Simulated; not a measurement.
**ZrO: a sweep of the k mesh**

How much do the results for ZrO depend on the k mesh?

Program: an electronic-structure code. Level of theory: DFT PBE, with the methods named in each step. These are calculated values, not measurements.

## 1. The structure to begin with

It takes space group Fm-3m (No. 225, cubic). Conventional cell: a = 4.620 Å, b = 4.620 Å, c = 4.620 Å, α = 90.00°, β = 90.00°, γ = 90.00°. Around Zr (site symmetry m-3m) lie 6 O at 2.31 Å. O (site symmetry m-3m) is surrounded by 6 Zr at 2.31 Å.

As a file:

```cif
data_structure
_symmetry_space_group_name_H-M 'P 1'
_symmetry_Int_Tables_number 1
_cell_length_a 3.2668
_cell_length_b 3.2668
_cell_length_c 3.2668
_cell_angle_alpha 60.000
_cell_angle_beta 60.000
_cell_angle_gamma 60.000
_cell_volume 24.65
loop_
_atom_site_label
_atom_site_type_symbol
_atom_site_fract_x
_atom_site_fract_y
_atom_site_fract_z
_atom_site_occupancy
Zr1 Zr 0.00000 0.00000 0.00000 1
O1 O 0.50000 0.50000 0.50000 1
```

The cell comes from a crystallographic database entry that wasn't checked; take it as a given geometry, which may be far from equilibrium.

Atoms are numbered in the order of the input: Zr1, O2.

## 2. With k mesh [3, 3, 3]

File input.yaml:

```yaml
crystal:
  lattice:
    - [0.0, 2.31, 2.31]
    - [2.31, 0.0, 2.31]
    - [2.31, 2.31, 0.0]
  atoms:
    - { symbol: Zr, position: [0.0, 0.0, 0.0] }
    - { symbol: O, position: [0.5, 0.5, 0.5] }
kpoints:
  mp_grid: { grid: [3, 3, 3] }
scf:
  occupations: { method: fermi_dirac, width: 0.02 }
hamiltonian:
  xc: pbe
  pseudopotentials: { kind: all_electron, lapw: { basis_error: 0.0005 } }
output:
  forces: true
  stress: true
  eigenvalues: true
```

Run with:

```
> dft run input.yaml --threads 1 --pin off --max-ram 2048MiB --backend cpu --events-out ev --progress --plain --runs-dir out
```

Log (excerpt; [...] marks lines left out):

```text
LAPW: plane waves up to 8.994 Å⁻¹, error target 5.0e-4 eV per atom; small_component_spin mean_spin; O in spheres of 1.084 Å, 8 of its electrons in bands, Dirac shells []; Zr in spheres of 1.226 Å, 30 of its electrons in bands, Dirac shells []
[...]
Pseudopotentials: kind: all_electron
Pseudopotential: Zr, LAPW, valence charge 30, Koelling and Harmon's equation, gaussian nucleus
Pseudopotential: O, LAPW, valence charge 8, Koelling and Harmon's equation, gaussian nucleus
Functional definition: PBE
[...]
Crystal: 2 atoms, lattice volume = 24.653 Å³
Basis set: ecut = 308.1652708139184 eV, 307 PW (Γ), exchange–correlation at level 2
Bands: 23, of which v1, the nominal top of the filled ones, is band 19 counted from 1 (18 counted from 0)
Symmetry: 48 space group operations
Space group: Fm-3m (ITA 225), of the structure as read, at distance tolerance 2.9e-5 Å
k-points: 4 of 27
[...]
SCF iter   1: F=—  HF=-99978.592621 eV  |F-HF|=—  |Δ(HF+E_count)|=         —  Δρ=7.69e-2  dr2=1.80e0  ethr=4.75e-3  ⟨swp⟩=2.0  Hψ=613  notcnv=0
[...]
the basis was enlarged: its passes take 256.5 KiB over the memory plan, 1 of 1 planned eigensolver slots
[...]
SCF iter   8: F=-99977.372226 eV  HF=-99977.372226 eV  |F-HF|=2.60e-8  |Δ(HF+E_count)|=   8.48e-6  Δρ=7.03e-6  dr2=1.61e-8  ethr=1.47e-8  ⟨swp⟩=2.0  Hψ=273  notcnv=0
[...]
SCF converged after 8 iterations
Free energy (F): -99977.372226 eV
[...]
E sigma→0 (E₀):  -99977.368305 eV
Entropy (-TS):   -0.007841 eV (-3.920 meV/atom)
Fermi energy:    19.549926 eV
[...]
--- Forces (eV/Å), atoms counted from 1 ---
  atom   1  Zr    -0.00000000     0.00000000    -0.00000000
  atom   2  O      0.00000000    -0.00000000     0.00000000
[...]
--- Stress (GPa, compression-positive) ---
        1.973130       0.000000       0.000000
        0.000000       1.973130       0.000000
        0.000000       0.000000       1.973130
  P = ⅓ Tr σ = 1.9731 GPa (19.731 kbar)
--- Band table (eV) ---
  k-point 0: bands = ["-489.1063", "-380.4398", "-293.3204", "-293.3204", "-293.3204", "-150.4883", "-150.4883", "-150.4656", "-150.4656", "-150.4656", "-30.6000", "-8.2554", "-8.2554", "-8.2554", "-1.9191", "13.8431", "13.8431", "13.8431", "18.6409", "18.6409", "18.6409", "18.8699", "20.6447"]
[...]
```

Run time: 1.2 s. Hardware: 1 thread, shared host.

This run gives: pressure 1.97 GPa; no gap.

## 3. With k mesh [3, 3, 3], PAW files

Changes to input.yaml since step 2:

```diff
@@ -14,3 +14,3 @@
   xc: pbe
-  pseudopotentials: { kind: all_electron, lapw: { basis_error: 0.0005 } }
+  pseudopotentials: { kind: paw }
 output:
@@ -19 +19,2 @@
   eigenvalues: true
+  efg: { contact_densities: true }
```

Run with:

```
> dft run input.yaml --threads 1 --pin off --max-ram 2048MiB --backend cpu --events-out ev --progress --plain --runs-dir out
```

Log (excerpt; [...] marks lines left out):

```text
Zr: output.efg is read without spin–orbit coupling, which moves field gradients at and beside such atoms by some per cent and up to a factor of two; PAW files take it under magnetization.noncollinear and magnetization.spin_orbit
[...]
Pseudopotentials: kind: paw
Pseudopotential: Zr, paw, valence charge 12, recommended cutoff 420 eV (normal)
Pseudopotential: O, paw, valence charge 6, recommended cutoff 420 eV (normal)
[... 1 set-up line as earlier in the session ...]
[...]
Crystal: 2 atoms, lattice volume = 24.653 Å³
Basis set: ecut = 420 eV, 531 PW (Γ), exchange–correlation on 48×48×48 points (8 copies of the dense FFT grid, shifted against one another)
Bands: 13, of which v1, the nominal top of the filled ones, is band 9 counted from 1 (8 counted from 0)
[... 2 set-up lines as earlier in the session ...]
k-points: 4 of 27
[...]
Fermi energy:    17.857793 eV
[...]
--- Forces (eV/Å), atoms counted from 1 ---
  atom   1  Zr    -0.00000000     0.00000000    -0.00000000
  atom   2  O      0.00000000    -0.00000000    -0.00000000
[...]
--- Stress (GPa, compression-positive) ---
        1.951729      -0.000000       0.000000
       -0.000000       1.951729      -0.000000
        0.000000      -0.000000       1.951729
  P = ⅓ Tr σ = 1.9517 GPa (19.517 kbar)
--- PAW observables at the nuclei: V_zz in 10²¹ V/m², potentials from the cell's mean, atoms counted from 1 ---
  atom   1  Zr V_zz =    -0.000000   η = 0.0000   by run symmetry: forbidden
            electrostatic potential = -5930.689923 V   contact ρ = 490506.526775 e/Å³
  atom   2  O  V_zz =    -0.000000   η = 0.0000   by run symmetry: forbidden
            electrostatic potential = -630.599158 V   contact ρ = 2157.204970 e/Å³
--- Band table (eV) ---
  k-point 0: bands = ["-32.2920", "-9.9471", "-9.9471", "-9.9471", "-3.6133", "12.1494", "12.1494", "12.1494", "16.9507", "16.9507", "16.9507", "17.1770", "18.9558"]
[...]
```

It took 1.2 s on 1 thread, shared host.

In short: pressure 1.95 GPa; no gap.

## 4. With k mesh [5, 5, 5]

Changes to input.yaml since step 3:

```diff
@@ -9,3 +9,3 @@
 kpoints:
-  mp_grid: { grid: [3, 3, 3] }
+  mp_grid: { grid: [5, 5, 5] }
 scf:
@@ -14,3 +14,3 @@
   xc: pbe
-  pseudopotentials: { kind: paw }
+  pseudopotentials: { kind: all_electron, lapw: { basis_error: 0.0005 } }
 output:
@@ -19,2 +19 @@
   eigenvalues: true
-  efg: { contact_densities: true }
```

Run with:

```
> dft run input.yaml --threads 1 --pin off --max-ram 2048MiB --backend cpu --events-out ev --progress --plain --runs-dir out
```

Log (excerpt; [...] marks lines left out):

```text
LAPW: plane waves up to 8.994 Å⁻¹, error target 5.0e-4 eV per atom; small_component_spin mean_spin; O in spheres of 1.084 Å, 8 of its electrons in bands, Dirac shells []; Zr in spheres of 1.226 Å, 30 of its electrons in bands, Dirac shells []
[...]
[... 4 set-up lines as earlier in the session ...]
[...]
Crystal: 2 atoms, lattice volume = 24.653 Å³
Basis set: ecut = 308.1652708139184 eV, 307 PW (Γ), exchange–correlation at level 2
Bands: 23, of which v1, the nominal top of the filled ones, is band 19 counted from 1 (18 counted from 0)
[... 2 set-up lines as earlier in the session ...]
k-points: 10 of 125
[...]
the basis was enlarged: its passes take 293.9 KiB over the memory plan, 1 of 1 planned eigensolver slots
[...]
SCF iter   8: F=-99977.493534 eV  HF=-99977.493534 eV  |F-HF|=1.88e-8  |Δ(HF+E_count)|=   9.40e-6  Δρ=7.86e-6  dr2=2.03e-8  ethr=2.19e-8  ⟨swp⟩=2.0  Hψ=690  notcnv=0
[...]
SCF converged after 8 iterations
Free energy (F): -99977.493534 eV
[...]
E sigma→0 (E₀):  -99977.490879 eV
Entropy (-TS):   -0.005309 eV (-2.654 meV/atom)
Fermi energy:    19.872352 eV
[...]
--- Forces (eV/Å), atoms counted from 1 ---
  atom   1  Zr     0.00000000     0.00000000     0.00000000
  atom   2  O      0.00000000    -0.00000000     0.00000000
[...]
--- Stress (GPa, compression-positive) ---
       -2.846984       0.000000      -0.000000
        0.000000      -2.846984       0.000000
       -0.000000       0.000000      -2.846984
  P = ⅓ Tr σ = -2.8470 GPa (-28.470 kbar)
--- Band table (eV; the first three rows and the last of 10) ---
[... band rows left out ...]
[...]
```

Wall time 1.7 s (1 thread, shared host).

In short: pressure -2.85 GPa; no gap.

## 5. With k mesh [5, 5, 5], PAW files

Changes to input.yaml since step 4:

```diff
@@ -14,3 +14,3 @@
   xc: pbe
-  pseudopotentials: { kind: all_electron, lapw: { basis_error: 0.0005 } }
+  pseudopotentials: { kind: paw }
 output:
@@ -19 +19,2 @@
   eigenvalues: true
+  efg: { contact_densities: true }
```

Run with:

```
> dft run input.yaml --threads 1 --pin off --max-ram 2048MiB --backend cpu --events-out ev --progress --plain --runs-dir out
```

Log (excerpt; [...] marks lines left out):

```text
Zr: output.efg is read without spin–orbit coupling, which moves field gradients at and beside such atoms by some per cent and up to a factor of two; PAW files take it under magnetization.noncollinear and magnetization.spin_orbit
[...]
[... 4 set-up lines as earlier in the session ...]
[...]
Crystal: 2 atoms, lattice volume = 24.653 Å³
Basis set: ecut = 420 eV, 531 PW (Γ), exchange–correlation on 48×48×48 points (8 copies of the dense FFT grid, shifted against one another)
Bands: 13, of which v1, the nominal top of the filled ones, is band 9 counted from 1 (8 counted from 0)
[... 2 set-up lines as earlier in the session ...]
k-points: 10 of 125
[...]
--- Forces (eV/Å), atoms counted from 1 ---
  atom   1  Zr    -0.00000000    -0.00000000    -0.00000000
  atom   2  O      0.00000000     0.00000000     0.00000000
[...]
--- Stress (GPa, compression-positive) ---
       -2.871108      -0.000000       0.000000
       -0.000000      -2.871108       0.000000
        0.000000       0.000000      -2.871108
  P = ⅓ Tr σ = -2.8711 GPa (-28.711 kbar)
--- PAW observables at the nuclei: V_zz in 10²¹ V/m², potentials from the cell's mean, atoms counted from 1 ---
  atom   1  Zr V_zz =    -0.000000   η = 0.0000   by run symmetry: forbidden
            electrostatic potential = -5930.771301 V   contact ρ = 490501.164394 e/Å³
  atom   2  O  V_zz =    -0.000000   η = 0.0000   by run symmetry: forbidden
            electrostatic potential = -630.311741 V   contact ρ = 2156.457918 e/Å³
--- Band table (eV; the first three rows and the last of 10) ---
  k-point 0: bands = ["-32.1735", "-9.8385", "-9.8385", "-9.8385", "-3.7033", "12.0547", "12.0547", "12.0547", "16.9990", "16.9990", "16.9990", "17.1755", "19.0197"]
[...]
```

Wall time 1.3 s (1 thread, shared host).

This run gives: pressure -2.87 GPa; no gap.

## 6. With k mesh [8, 8, 8]

Changes to input.yaml since step 5:

```diff
@@ -9,3 +9,3 @@
 kpoints:
-  mp_grid: { grid: [5, 5, 5] }
+  mp_grid: { grid: [8, 8, 8] }
 scf:
@@ -14,3 +14,3 @@
   xc: pbe
-  pseudopotentials: { kind: paw }
+  pseudopotentials: { kind: all_electron, lapw: { basis_error: 0.0005 } }
 output:
@@ -19,2 +19 @@
   eigenvalues: true
-  efg: { contact_densities: true }
```

Run with:

```
> dft run input.yaml --threads 1 --pin off --max-ram 2048MiB --backend cpu --events-out ev --progress --plain --runs-dir out
```

Log (excerpt; [...] marks lines left out):

```text
LAPW: plane waves up to 8.994 Å⁻¹, error target 5.0e-4 eV per atom; small_component_spin mean_spin; O in spheres of 1.084 Å, 8 of its electrons in bands, Dirac shells []; Zr in spheres of 1.226 Å, 30 of its electrons in bands, Dirac shells []
[...]
[... 4 set-up lines as earlier in the session ...]
[...]
Crystal: 2 atoms, lattice volume = 24.653 Å³
Basis set: ecut = 308.1652708139184 eV, 307 PW (Γ), exchange–correlation at level 2
Bands: 23, of which v1, the nominal top of the filled ones, is band 19 counted from 1 (18 counted from 0)
[... 2 set-up lines as earlier in the session ...]
k-points: 29 of 512
[...]
the basis was enlarged: its passes take 256.5 KiB over the memory plan, 1 of 1 planned eigensolver slots
[...]
SCF iter   7: F=-99977.522532 eV  HF=-99977.522532 eV  |F-HF|=2.57e-8  |Δ(HF+E_count)|=   1.25e-7  Δρ=9.11e-6  dr2=2.12e-8  ethr=2.70e-9  ⟨swp⟩=2.3  Hψ=2011  notcnv=0
[...]
SCF converged after 7 iterations
Free energy (F): -99977.522532 eV
[...]
E sigma→0 (E₀):  -99977.521737 eV
Entropy (-TS):   -0.001591 eV (-0.796 meV/atom)
Fermi energy:    19.729820 eV
[...]
--- Forces (eV/Å), atoms counted from 1 ---
  atom   1  Zr    -0.00000000    -0.00000000    -0.00000000
  atom   2  O      0.00000000     0.00000000    -0.00000000
[...]
--- Stress (GPa, compression-positive) ---
       -1.858594       0.000000      -0.000000
        0.000000      -1.858594       0.000000
       -0.000000       0.000000      -1.858594
  P = ⅓ Tr σ = -1.8586 GPa (-18.586 kbar)
--- Band table (eV; the first three rows and the last of 29) ---
[... band rows left out ...]
[...]
```

Run time: 3.4 s. Hardware: 1 thread, shared host.

In short: pressure -1.86 GPa; no gap.

## 7. With k mesh [8, 8, 8], PAW files

Changes to input.yaml since step 6:

```diff
@@ -14,3 +14,3 @@
   xc: pbe
-  pseudopotentials: { kind: all_electron, lapw: { basis_error: 0.0005 } }
+  pseudopotentials: { kind: paw }
 output:
@@ -19 +19,6 @@
   eigenvalues: true
+  efg: { contact_densities: true }
+  write_density: true
+  write_potential: true
+  elf: true
+  volumetric_format: npy
```

Run with:

```
> dft run input.yaml --threads 1 --pin off --max-ram 2048MiB --backend cpu --events-out ev --progress --plain --runs-dir out
```

Log (excerpt; [...] marks lines left out):

```text
Zr: output.efg is read without spin–orbit coupling, which moves field gradients at and beside such atoms by some per cent and up to a factor of two; PAW files take it under magnetization.noncollinear and magnetization.spin_orbit
[...]
[... 4 set-up lines as earlier in the session ...]
[...]
Crystal: 2 atoms, lattice volume = 24.653 Å³
Basis set: ecut = 420 eV, 531 PW (Γ), exchange–correlation on 48×48×48 points (8 copies of the dense FFT grid, shifted against one another)
Bands: 13, of which v1, the nominal top of the filled ones, is band 9 counted from 1 (8 counted from 0)
[... 2 set-up lines as earlier in the session ...]
k-points: 29 of 512
[...]
--- Forces (eV/Å), atoms counted from 1 ---
  atom   1  Zr    -0.00000000     0.00000000    -0.00000000
  atom   2  O      0.00000000    -0.00000000     0.00000000
[...]
--- Stress (GPa, compression-positive) ---
       -1.878388       0.000000      -0.000000
        0.000000      -1.878388       0.000000
        0.000000      -0.000000      -1.878388
  P = ⅓ Tr σ = -1.8784 GPa (-18.784 kbar)
--- PAW observables at the nuclei: V_zz in 10²¹ V/m², potentials from the cell's mean, atoms counted from 1 ---
  atom   1  Zr V_zz =    -0.000000   η = 0.0000   by run symmetry: forbidden
            electrostatic potential = -5930.697830 V   contact ρ = 490504.600471 e/Å³
  atom   2  O  V_zz =    +0.000000   η = 0.0000   by run symmetry: forbidden
            electrostatic potential = -630.401781 V   contact ρ = 2156.916753 e/Å³
--- Band table (eV; the first three rows and the last of 29) ---
  k-point 0: bands = ["-32.2450", "-9.9032", "-9.9032", "-9.9032", "-3.6822", "12.0772", "12.0772", "12.0772", "16.9713", "16.9713", "16.9713", "17.1697", "18.9812"]
[...]
```

Wall time 1.6 s (1 thread, shared host).

This run gives: pressure -1.88 GPa; no gap.

## 8. With k mesh [14, 14, 14]

File input.yaml:

```yaml
crystal:
  lattice:
    - [0.0, 2.31, 2.31]
    - [2.31, 0.0, 2.31]
    - [2.31, 2.31, 0.0]
  atoms:
    - { symbol: Zr, position: [0.0, 0.0, 0.0] }
    - { symbol: O, position: [0.5, 0.5, 0.5] }
kpoints:
  mp_grid: { grid: [14, 14, 14] }
scf:
  occupations: { method: fermi_dirac, width: 0.02 }
hamiltonian:
  xc: pbe
  pseudopotentials: { kind: all_electron, lapw: { basis_error: 0.0005 } }
output:
  forces: true
  stress: true
  eigenvalues: true
```

Run with:

```
> dft run input.yaml --threads 1 --pin off --max-ram 2048MiB --backend cpu --events-out ev --progress --plain --runs-dir out
```

Log (excerpt; [...] marks lines left out):

```text
LAPW: plane waves up to 8.994 Å⁻¹, error target 5.0e-4 eV per atom; small_component_spin mean_spin; O in spheres of 1.084 Å, 8 of its electrons in bands, Dirac shells []; Zr in spheres of 1.226 Å, 30 of its electrons in bands, Dirac shells []
[...]
[... 4 set-up lines as earlier in the session ...]
[...]
Crystal: 2 atoms, lattice volume = 24.653 Å³
Basis set: ecut = 308.1652708139184 eV, 307 PW (Γ), exchange–correlation at level 2
Bands: 23, of which v1, the nominal top of the filled ones, is band 19 counted from 1 (18 counted from 0)
[... 2 set-up lines as earlier in the session ...]
k-points: 104 of 2744
[...]
the basis was enlarged: its passes take 293.9 KiB over the memory plan, 1 of 1 planned eigensolver slots
[...]
SCF iter   9: F=-99977.538346 eV  HF=-99977.538346 eV  |F-HF|=7.70e-8  |Δ(HF+E_count)|=   3.85e-7  Δρ=1.43e-5  dr2=5.92e-8  ethr=1.31e-9  ⟨swp⟩=3.0  Hψ=7330  notcnv=0
[...]
SCF converged after 9 iterations
Free energy (F): -99977.538346 eV
[...]
E sigma→0 (E₀):  -99977.537561 eV
Entropy (-TS):   -0.001569 eV (-0.785 meV/atom)
Fermi energy:    19.667927 eV
[...]
--- Forces (eV/Å), atoms counted from 1 ---
  atom   1  Zr    -0.00000000     0.00000000    -0.00000000
  atom   2  O      0.00000000    -0.00000000    -0.00000000
[...]
--- Stress (GPa, compression-positive) ---
       -2.738070      -0.000000       0.000000
       -0.000000      -2.738070       0.000000
        0.000000       0.000000      -2.738070
  P = ⅓ Tr σ = -2.7381 GPa (-27.381 kbar)
--- Band table (eV; the first three rows and the last of 104) ---
[... band rows left out ...]
[...]
```

It took 11 s on 1 thread, shared host.

In short: pressure -2.74 GPa; no gap.

## 9. With k mesh [14, 14, 14], PAW files

Changes to input.yaml since step 8:

```diff
@@ -14,3 +14,3 @@
   xc: pbe
-  pseudopotentials: { kind: all_electron, lapw: { basis_error: 0.0005 } }
+  pseudopotentials: { kind: paw }
 output:
@@ -19 +19,2 @@
   eigenvalues: true
+  efg: { contact_densities: true }
```

Run with:

```
> dft run input.yaml --threads 1 --pin off --max-ram 2048MiB --backend cpu --events-out ev --progress --plain --runs-dir out
```

Log (excerpt; [...] marks lines left out):

```text
Zr: output.efg is read without spin–orbit coupling, which moves field gradients at and beside such atoms by some per cent and up to a factor of two; PAW files take it under magnetization.noncollinear and magnetization.spin_orbit
[...]
[... 4 set-up lines as earlier in the session ...]
[...]
Crystal: 2 atoms, lattice volume = 24.653 Å³
Basis set: ecut = 420 eV, 531 PW (Γ), exchange–correlation on 48×48×48 points (8 copies of the dense FFT grid, shifted against one another)
Bands: 13, of which v1, the nominal top of the filled ones, is band 9 counted from 1 (8 counted from 0)
[... 2 set-up lines as earlier in the session ...]
k-points: 104 of 2744
[...]
--- Forces (eV/Å), atoms counted from 1 ---
  atom   1  Zr    -0.00000000    -0.00000000     0.00000000
  atom   2  O      0.00000000    -0.00000000    -0.00000000
[...]
--- Stress (GPa, compression-positive) ---
       -2.756021       0.000000       0.000000
       -0.000000      -2.756021      -0.000000
        0.000000       0.000000      -2.756021
  P = ⅓ Tr σ = -2.7560 GPa (-27.560 kbar)
--- PAW observables at the nuclei: V_zz in 10²¹ V/m², potentials from the cell's mean, atoms counted from 1 ---
  atom   1  Zr V_zz =    -0.000000   η = 0.0000   by run symmetry: forbidden
            electrostatic potential = -5930.705729 V   contact ρ = 490502.876504 e/Å³
  atom   2  O  V_zz =    +0.000000   η = 0.0000   by run symmetry: forbidden
            electrostatic potential = -630.366750 V   contact ρ = 2156.638600 e/Å³
--- Band table (eV; the first three rows and the last of 104) ---
  k-point 0: bands = ["-32.2308", "-9.8904", "-9.8904", "-9.8904", "-3.6865", "12.0726", "12.0726", "12.0726", "16.9777", "16.9777", "16.9777", "17.1716", "18.9895"]
[...]
```

Wall time 2 s (1 thread, shared host).

Read from it: pressure -2.76 GPa; no gap.

## 10. All runs together

| k mesh | energy from the last row of the method (meV/atom) | pressure (GPa) | SCF cycles, all passes | time |
| --- | --- | --- | --- | --- |
| 3×3×3, LAPW | 84.63 | 1.97 | 8 | 1.2 s |
| 3×3×3, PAW | 84.23 | 1.95 | 6 | 1.2 s |
| 5×5×5, LAPW | 23.34 | -2.85 | 8 | 1.7 s |
| 5×5×5, PAW | 23.41 | -2.87 | 6 | 1.3 s |
| 8×8×8, LAPW | 7.91 | -1.86 | 7 | 3.4 s |
| 8×8×8, PAW | 7.88 | -1.88 | 6 | 1.6 s |
| 14×14×14, LAPW | 0.00 | -2.74 | 9 | 11 s |
| 14×14×14, PAW | 0.00 | -2.76 | 6 | 2 s |

Energies are those extrapolated to zero smearing.

## 11. Results

| quantity | value |
| --- | --- |
| energy error of the loosest run (LAPW) | 84.6 meV/atom |
| within 1 meV/atom from | no run before the tightest |
| pressure, lowest to highest (LAPW) | -2.85 to 1.97 GPa |

What this shows: The loosest usable run is off by 84.6 meV/atom from the tightest; even the run before the tightest is more than 1 meV/atom away, so the sweep hasn't shown convergence. Without a gap the Fermi surface must be resolved, so the energy converges slowly and unevenly with the mesh. The pressure spans 4.82 GPa (LAPW). The tightest run took 11 s against 1.2 s for the loosest.
